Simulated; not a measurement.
# SiC: levels of theory

The task, for SiC: compare levels of theory.

Method: DFT PBE, scalar-relativistic, plane waves, PAW, and further levels as typed in the inputs.

**Measured values to compare with.**

“Silicon carbide diodes for neutron detection”, 2020, arxiv:2009.14696 quotes, for a bulk crystal of SiC: band gap 2.39 eV.

The results are compared with them further down.

## Step 1: The structure to begin with

Symmetry: F-43m, No. 216, cubic system. The conventional cell has a = 4.360 Å, b = 4.360 Å, c = 4.360 Å, α = 90.00°, β = 90.00°, γ = 90.00°. Si (site symmetry -43m) is surrounded by 4 C at 1.89 Å. C (site symmetry -43m) is surrounded by 4 Si at 1.89 Å.

As a file:

```cif
data_structure
_symmetry_space_group_name_H-M 'F-43m'
_symmetry_Int_Tables_number 216
_cell_length_a 4.3600
_cell_length_b 4.3600
_cell_length_c 4.3600
_cell_angle_alpha 90.000
_cell_angle_beta 90.000
_cell_angle_gamma 90.000
_cell_volume 82.88
loop_
_atom_site_label
_atom_site_type_symbol
_atom_site_symmetry_multiplicity
_atom_site_Wyckoff_symbol
_atom_site_fract_x
_atom_site_fract_y
_atom_site_fract_z
_atom_site_occupancy
Si1 Si 4 a 0.00000 0.00000 0.00000 1
C1 C 4 d 0.25000 0.25000 0.75000 1
```

## Step 2: Single point: SiC, no spin

input.yaml

```yaml
crystal:
  lattice:
    - [0.0, 2.18, 2.18]
    - [2.18, 0.0, 2.18]
    - [2.18, 2.18, 0.0]
  atoms:
    - { symbol: Si, position: [0.0, 0.0, 0.0] }
    - { symbol: C, position: [0.25, 0.25, 0.25] }
scf:
  occupations: { method: fixed }
  n_extra_bands: 4
output:
  eigenvalues: true
  write_density: true
  write_potential: true
  elf: true
  volumetric_format: npy
kpoints:
  mp_grid: { grid: [8, 8, 8] }
hamiltonian:
  xc: pbe
```

Run with:

```sh
$ dft run input.yaml --threads 4 --pin off --max-ram 11776MiB --backend cpu --events-out ev --progress --plain --runs-dir out
```

Standard output (excerpt; [...] marks lines left out):

```text
Warning: RAYON_NUM_THREADS=4 ignored (pool sized by the plan → 4); use --threads N
scf.n_extra_bands = 4 over 4 filled bands (N_el = 8.0): the run solves 8 bands
[...]
Pseudopotentials: kind: paw
Pseudopotential: Si, paw, valence charge 4, recommended cutoff 420 eV (normal), Si.paw
Pseudopotential: C, paw, valence charge 4, recommended cutoff 420 eV (normal), C.paw
Functional definition: PBE
[...]
Crystal: 2 atoms, lattice volume = 20.720 Å³
Basis set: ecut = 420 eV, 411 PW (Γ)
Bands: 8, of which v1, the nominal top of the filled ones, is band 4 counted from 1 (3 counted from 0)
Symmetry: 24 space group operations
Space group: F-43m (ITA 216), of the structure as read, at distance tolerance 2.7e-5 Å
k-points: 29 of 512 (time reversal used)
[...]
SCF iter   1: F=—  HF=-887.156503 eV  |F-HF|=—  |Δ(HF+E_count)|=         —  Δρ=2.20e-3  dr2=1.02e-3  ethr=1.77e-3  ⟨swp⟩=4.9  Hψ=1638  notcnv=0  defer=45
[...]
SCF iter   6: F=-887.156502 eV  HF=-887.156502 eV  |F-HF|=3.31e-11  |Δ(HF+E_count)|=   1.66e-9  Δρ=3.75e-7  dr2=1.80e-11  ethr=1.16e-11  ⟨swp⟩=3.5  Hψ=1135  notcnv=0
[...]
SCF converged after 6 iterations
Free energy (F): -887.156502 eV
[...]
E sigma→0 (E₀):  -887.156502 eV
Fermi energy:    9.463271 eV
[...]
--- Band table (eV; the first three rows and the last of 29) ---
  k-point 0: bands = ["-5.9302", "9.4633", "9.4633", "9.4633", "15.6607", "16.7625", "16.7625", "16.7625"]
[...]
```

Run time: 0.74 s. Hardware: 4 threads of Arm Neoverse N1, shared host; peak memory 0.25 GiB.

Axes a, b and c in the maps are those of this run's conventional cell (a, b, c = 4.360, 4.360, 4.360 Å).

Density in a lattice plane of the grid's cell (edges 4.36 and 4.36 Å, at 0.000 of the third edge), which holds Si.

Ten even steps from ' ' (0.05 e/Å³) to '@' (0.43 e/Å³):
```
..::==##%%##++--::..          ..::--++##%%##==::
==++##@@@@%%**==--::..      ..::--==**%%@@@@##++
####@@@@@@%%##++==--::......::--==++##%%@@@@@@##
####%%%%%%%%##**++====------====++**##%%%%%%%%##
++++****##########****++++++****##########****++
----====++**##%%%%%%%%######%%%%%%%%##**++====--
....::--==++##%%@@@@@@######@@@@@@%%##++==--::..
    ..::--==**%%@@@@##++==++##@@@@%%**==--::..  
      ..::--++##%%##==::..::==##%%##++--::..    
      ..::--++####**--      --**####++--::..    
      ..::--++##%%##==::..::==##%%##++--::..    
    ..::--==**%%@@@@##++==++##@@@@%%**==--::..  
....::--==++##%%@@@@@@######@@@@@@%%##++==--::..
----====++**##%%%%%%%%######%%%%%%%%##**++====--
++++****##########****++++++****##########****++
####%%%%%%%%##**++====------====++**##%%%%%%%%##
####@@@@@@%%##++==--::......::--==++##%%@@@@@@##
==++##@@@@%%**==--::..      ..::--==**%%@@@@##++
..::==##%%##++--::..          ..::--++##%%##==::
    --**####++--::..          ..::--++####**--  
```
Columns run along the first of these edges and rows up along the second, over one cell in 24 and 20 even steps from the bottom left corner. Atoms in the plane (fractional): Si at (0.00, 0.00), Si at (0.50, 0.50).

ELF in the same plane.

Ten even steps from '0' (0.02) to '9' (0.72):
```
322456532000000123565422
225788653100000135688752
347999864321112346899974
567999876543234567899976
456788888765456788888765
234567899976567999876543
112346899974357999864321
000135688752225788653100
000123565422322456532000
000012454223632245421000
000123565422322456532000
000135688752225788653100
112346899974347999864321
234567899976567999876543
456788888765456788888765
567999876543234567899976
357999864321112346899974
225788653100000135688752
322456532000000123565422
632245421000000012454223
```
Columns run along the first of these edges and rows up along the second, over one cell in 24 and 20 even steps from the bottom left corner. Atoms in the plane (fractional): Si at (0.00, 0.00), Si at (0.50, 0.50).

Both are smooth fields of the valence electrons: close to the nuclei they are not physical.

Outside the cores ELF peaks at 0.93 on the C–Si line, 0.9 Å from C.

## Step 3: Single point: LDA

input.yaml, as its differences from that of step 2:

```diff
@@ -13,6 +13,2 @@
   eigenvalues: true
-  write_density: true
-  write_potential: true
-  elf: true
-  volumetric_format: npy
 kpoints:
@@ -20,2 +16,2 @@
 hamiltonian:
-  xc: pbe
+  xc: lda
```

Run with:

```sh
$ dft run input.yaml --threads 4 --pin off --max-ram 11776MiB --backend cpu --events-out ev --progress --plain --runs-dir out
```

Standard output (excerpt; [...] marks lines left out):

```text
Warning: RAYON_NUM_THREADS=4 ignored (pool sized by the plan → 4); use --threads N
scf.n_extra_bands = 4 over 4 filled bands (N_el = 8.0): the run solves 8 bands
[...]
[... 3 set-up lines as earlier in the session ...]
Functional definition: SPW92
[...]
Crystal: 2 atoms, lattice volume = 20.720 Å³
Basis set: ecut = 420 eV, 411 PW (Γ)
Bands: 8, of which v1, the nominal top of the filled ones, is band 4 counted from 1 (3 counted from 0)
[... 2 set-up lines as earlier in the session ...]
k-points: 29 of 512 (time reversal used)
[...]
SCF iter   1: F=—  HF=-852.196717 eV  |F-HF|=—  |Δ(HF+E_count)|=         —  Δρ=7.62e-3  dr2=1.25e-2  ethr=1.77e-3  ⟨swp⟩=4.6  Hψ=1642  notcnv=0  defer=46
[...]
SCF iter   6: F=-852.192939 eV  HF=-852.192939 eV  |F-HF|=6.99e-11  |Δ(HF+E_count)|=   5.55e-9  Δρ=1.58e-6  dr2=1.84e-10  ethr=1.71e-10  ⟨swp⟩=2.3  Hψ=1072  notcnv=0
[...]
SCF converged after 6 iterations
Free energy (F): -852.192939 eV
[...]
E sigma→0 (E₀):  -852.192939 eV
Fermi energy:    9.227774 eV
[...]
--- Band table (eV; the first three rows and the last of 29) ---
  k-point 0: bands = ["-6.0807", "9.2278", "9.2278", "9.2278", "15.4784", "16.4167", "16.4167", "16.4167"]
[...]
```

Run time: 0.56 s. Hardware: 4 threads of Arm Neoverse N1, shared host; peak memory 0.24 GiB.

## Step 4: Single point: r2SCAN

input.yaml, as its differences from that of step 3:

```diff
@@ -16,2 +16,2 @@
 hamiltonian:
-  xc: lda
+  xc: r2scan
```

Run with:

```sh
$ dft run input.yaml --threads 4 --pin off --max-ram 11776MiB --backend cpu --events-out ev --progress --plain --runs-dir out
```

Standard output (excerpt; [...] marks lines left out):

```text
Warning: RAYON_NUM_THREADS=4 ignored (pool sized by the plan → 4); use --threads N
scf.n_extra_bands = 4 over 4 filled bands (N_el = 8.0): the run solves 8 bands
[...]
[... 1 set-up line as earlier in the session ...]
Pseudopotential: Si, paw, valence charge 4, recommended cutoff 500 eV (meta_gga), Si.paw
Pseudopotential: C, paw, valence charge 4, recommended cutoff 500 eV (meta_gga), C.paw
Functional definition: r2SCAN
[...]
Crystal: 2 atoms, lattice volume = 20.720 Å³
Basis set: ecut = 500 eV, 531 PW (Γ), exchange–correlation on 96×96×96 points (64 copies of the dense FFT grid, shifted against one another)
Bands: 8, of which v1, the nominal top of the filled ones, is band 4 counted from 1 (3 counted from 0)
[... 2 set-up lines as earlier in the session ...]
k-points: 29 of 512 (time reversal used)
[...]
SCF iter   1: F=—  HF=-891.288788 eV  |F-HF|=—  |Δ(HF+E_count)|=         —  Δρ=5.87e-3  dr2=4.81e-3  dr2_τ=1.93e-1  ethr=1.77e-3  ⟨swp⟩=5.1  Hψ=1652  notcnv=0  defer=47
[...]
SCF iter   7: F=-891.332918 eV  HF=-891.332918 eV  |F-HF|=1.14e-9  |Δ(HF+E_count)|=   3.07e-9  Δρ=5.44e-6  dr2=5.30e-9  dr2_τ=3.95e-11  ethr=1.25e-9  ⟨swp⟩=3.7  Hψ=884  notcnv=0
[...]
SCF converged after 7 iterations
Free energy (F): -891.332918 eV
[...]
E sigma→0 (E₀):  -891.332918 eV
Fermi energy:    9.344875 eV
[...]
--- Band table (eV; the first three rows and the last of 29) ---
  k-point 0: bands = ["-6.8247", "9.3449", "9.3449", "9.3449", "16.1291", "17.1844", "17.1844", "17.1844"]
[...]
```

Wall time 0.99 s (4 threads of Arm Neoverse N1, shared host); peak memory 0.29 GiB.

## Step 5: Single point: HSE06, mesh 6×6×6

input.yaml, as its differences from that of step 4:

```diff
@@ -13,5 +13,9 @@
   eigenvalues: true
+  write_density: true
+  write_potential: true
+  elf: true
+  volumetric_format: npy
 kpoints:
-  mp_grid: { grid: [8, 8, 8] }
+  mp_grid: { grid: [6, 6, 6] }
 hamiltonian:
-  xc: r2scan
+  xc: hse06
```

Run with:

```sh
$ dft run input.yaml --threads 4 --pin off --max-ram 11776MiB --backend cpu --events-out ev --progress --plain --runs-dir out
```

Standard output (excerpt; [...] marks lines left out):

```text
Warning: RAYON_NUM_THREADS=4 ignored (pool sized by the plan → 4); use --threads N
scf.n_extra_bands = 4 over 4 filled bands (N_el = 8.0): the run solves 8 bands
[...]
[... 3 set-up lines as earlier in the session ...]
Functional definition: HSE06
[...]
davidson cushion auto → on  (no smearing: the cushion is to keep the highest requested band from converging to the state above it; pin scf.eigensolver.cushion to override)
Crystal: 2 atoms, lattice volume = 20.720 Å³
Basis set: ecut = 420 eV, 411 PW (Γ)
Bands: 8, of which v1, the nominal top of the filled ones, is band 4 counted from 1 (3 counted from 0)
[... 2 set-up lines as earlier in the session ...]
k-points: 16 of 216 (time reversal used)
[...]
Frozen-core exchange: fock
[...]
SCF 2 stopped early in 5 iterations: F = -887.782551 eV  dr2 = 1.40e-6
hybrid outer 1: dexx = +2.408e-3 eV, tail = 4.98e-6 eV
[...]
Frozen-core exchange: fock
[...]
SCF iter   2: F=-887.782540 eV  HF=-887.782540 eV  |F-HF|=4.07e-10  |Δ(HF+E_count)|=   3.83e-8  Δρ=7.61e-6  dr2=8.94e-9  ethr=5.88e-11  ⟨swp⟩=2.3  Hψ=733  notcnv=0
[...]
hybrid outer 2: dexx = +3.024e-8 eV, tail = 1.89e-8 eV, Δε = 1.28e-3 eV (about 1.19e-4 eV left of the loop's levels)
hybrid SCF converged: 2 outer / 7 inner (+2 warm-up), last move |dexx| = 3.02e-8 eV, tail = 1.89e-8 eV
Stability not checked: this state was not tested for a lower state beside it, because the functional holds exact exchange (a hybrid, or Hartree-Fock), whose exchange loop this test does not read (fock_operator; see scf.lower_state_search)
Free energy (F): -887.782540 eV
Frozen-core exchange: fock
[...]
E sigma→0 (E₀):  -887.782540 eV
Fermi energy:    8.858673 eV
[...]
--- Band table (eV; the first three rows and the last of 16) ---
  k-point 0: bands = ["-8.1040", "8.8587", "8.8587", "8.8587", "16.3582", "17.4452", "17.4452", "17.4452"]
[...]
```

It took 4.1 s on 4 threads of Arm Neoverse N1, shared host; peak memory 0.58 GiB.

Axes a, b and c in the maps are those of this run's conventional cell (a, b, c = 4.360, 4.360, 4.360 Å).

Density in a lattice plane of the grid's cell (edges 4.36 and 4.36 Å, at 0.000 of the third edge), which holds Si.

Ten even steps from ' ' (0.04 e/Å³) to '@' (0.43 e/Å³):
```
..::==##%%##++==::..          ..::==++##%%##==::
==++##@@@@%%**==--::....  ....::--==**%%@@@@##++
####@@@@@@%%##++==--::::..::::--==++##%%@@@@@@##
####%%%%@@%%##**++====------====++**##%%@@%%%%##
++++****####%%####****++++++****####%%####****++
----====++**##%%@@%%%%######%%%%@@%%##**++====--
..::::--==++##%%@@@@@@######@@@@@@%%##++==--::::
  ....::--==**%%@@@@##++==++##@@@@%%**==--::....
      ..::==++##%%##==::..::==##%%##++==::..    
      ..::--++####++--      --++####++--::..    
      ..::==++##%%##==::..::==##%%##++==::..    
  ....::--==**%%@@@@##++==++##@@@@%%**==--::....
..::::--==++##%%@@@@@@######@@@@@@%%##++==--::::
----====++**##%%@@%%%%######%%%%@@%%##**++====--
++++****####%%####****++++++****####%%####****++
####%%%%@@%%##**++====------====++**##%%@@%%%%##
####@@@@@@%%##++==--::::..::::--==++##%%@@@@@@##
==++##@@@@%%**==--::....  ....::--==**%%@@@@##++
..::==##%%##++==::..          ..::==++##%%##==::
    --++####++--::..          ..::--++####++--  
```
Columns run along the first of these edges and rows up along the second, over one cell in 24 and 20 even steps from the bottom left corner. Atoms in the plane (fractional): Si at (0.00, 0.00), Si at (0.50, 0.50).

ELF in the same plane.

Ten even steps from ' ' (0.01) to '@' (0.73):
```
--::::==++**++--..              ..--++**++==::::
::::==##%%%%**++--..          ..--++**%%%%##==::
--==##@@@@@@%%**==--::......::--++**%%@@@@@@##==
==++##@@@@@@%%##**++==::::::==++**##%%@@@@@@##++
====**##%%%%%%%%%%##**======**##%%%%%%%%%%##**==
::::==++**##%%@@@@@@##++==++##@@@@@@%%##**++==::
....::--++**%%@@@@@@##==--==##@@@@@@%%**++--::..
      ..--++**%%%%##==::..::==##%%%%**++--..    
        ..--++**++==::::--::::==++**++--..      
        ..::======::::--##--..::======::..      
        ..--++**++==::::--::::==++**++--..      
      ..--++**%%%%##==::::::==##%%%%**++--..    
....::--++**%%@@@@@@##==--==##@@@@@@%%**==--::..
::::==++**##%%@@@@@@##++==++##@@@@@@%%##**++==::
====**##%%%%%%%%%%##**======**##%%%%%%%%%%##**==
==++##@@@@@@%%##**++==::::::==++**##%%@@@@@@##++
--==##@@@@@@%%**++--::......::--++**%%@@@@@@##==
..::==##%%%%**++--..          ..--++**%%%%##==::
--::::==++**++--..              ..--++**++==::::
##--..::======::..              ..::======::::--
```
Columns run along the first of these edges and rows up along the second, over one cell in 24 and 20 even steps from the bottom left corner. Atoms in the plane (fractional): Si at (0.00, 0.00), Si at (0.50, 0.50).

Both are smooth fields of the valence electrons: close to the nuclei they are not physical.

Maxima of ELF outside the ion cores: 0.93 on the C–Si line, 0.9 Å from C.

## Step 6: Single point: PBE0

input.yaml, as its differences from that of step 5:

```diff
@@ -13,6 +13,2 @@
   eigenvalues: true
-  write_density: true
-  write_potential: true
-  elf: true
-  volumetric_format: npy
 kpoints:
@@ -20,2 +16,2 @@
 hamiltonian:
-  xc: hse06
+  xc: pbe0
```

Run with:

```sh
$ dft run input.yaml --threads 4 --pin off --max-ram 11776MiB --backend cpu --events-out ev --progress --plain --runs-dir out
```

Standard output (excerpt; [...] marks lines left out):

```text
Warning: RAYON_NUM_THREADS=4 ignored (pool sized by the plan → 4); use --threads N
scf.n_extra_bands = 4 over 4 filled bands (N_el = 8.0): the run solves 8 bands
[...]
[... 3 set-up lines as earlier in the session ...]
Functional definition: PBE0
[...]
davidson cushion auto → on  (no smearing: the cushion is to keep the highest requested band from converging to the state above it; pin scf.eigensolver.cushion to override)
Crystal: 2 atoms, lattice volume = 20.720 Å³
Basis set: ecut = 420 eV, 411 PW (Γ)
Bands: 8, of which v1, the nominal top of the filled ones, is band 4 counted from 1 (3 counted from 0)
[... 2 set-up lines as earlier in the session ...]
k-points: 16 of 216 (time reversal used)
[...]
Frozen-core exchange: fock
[...]
SCF 2 stopped early in 5 iterations: F = -888.014430 eV  dr2 = 3.44e-6
hybrid outer 1: dexx = +3.581e-3 eV, tail = 9.68e-6 eV
Frozen-core exchange: fock
[...]
SCF iter   2: F=-888.014424 eV  HF=-888.014424 eV  |F-HF|=1.35e-9  |Δ(HF+E_count)|=   1.86e-7  Δρ=9.38e-6  dr2=1.67e-8  ethr=1.25e-10  ⟨swp⟩=2.9  Hψ=720  notcnv=0
[...]
hybrid outer 2: dexx = +4.562e-8 eV, tail = 3.54e-8 eV, Δε = 1.96e-3 eV (about 2.19e-4 eV left of the loop's levels)
hybrid SCF converged: 2 outer / 7 inner (+2 warm-up), last move |dexx| = 4.56e-8 eV, tail = 3.54e-8 eV
Stability not checked: this state was not tested for a lower state beside it, because the functional holds exact exchange (a hybrid, or Hartree-Fock), whose exchange loop this test does not read (fock_operator; see scf.lower_state_search)
Free energy (F): -888.014425 eV
Frozen-core exchange: fock
[...]
E sigma→0 (E₀):  -888.014425 eV
Fermi energy:    8.482134 eV
[...]
--- Band table (eV; the first three rows and the last of 16) ---
  k-point 0: bands = ["-8.5382", "8.4821", "8.4821", "8.4821", "16.7293", "17.8162", "17.8162", "17.8162"]
[...]
```

Wall time 3.8 s (4 threads of Arm Neoverse N1, shared host); peak memory 0.58 GiB.

## Step 7: The runs side by side

| step | level | k mesh | volume (Å³/atom) | pressure (GPa) | energy (eV) | gap on the mesh (eV) | gap less the measured one (eV) | time |
| --- | --- | --- | --- | --- | --- | --- | --- | --- |
| 2 | PBE | 8×8×8 | 10.36 | n/a | -887.157 | 1.36 | -1.03 | 0.74 s |
| 3 | LDA | 8×8×8 | 10.36 | n/a | -852.193 | 1.32 | -1.07 | 0.56 s |
| 4 | r2SCAN | 8×8×8 | 10.36 | n/a | -891.333 | 1.71 | -0.68 | 0.99 s |
| 5 | HSE06 | 6×6×6 | 10.36 | n/a | -887.783 | 2.23 | -0.16 | 4.1 s |
| 6 | PBE0 | 6×6×6 | 10.36 | n/a | -888.014 | 2.95 | +0.56 | 3.8 s |

Totals of different systems or levels have different zeros; only balanced differences at one level mean anything.

The measured gap used in the table is 2.39 eV (quoted in “Silicon carbide diodes for neutron detection”, 2020, arxiv:2009.14696); excitons, temperature and zero-point motion are not in these runs.
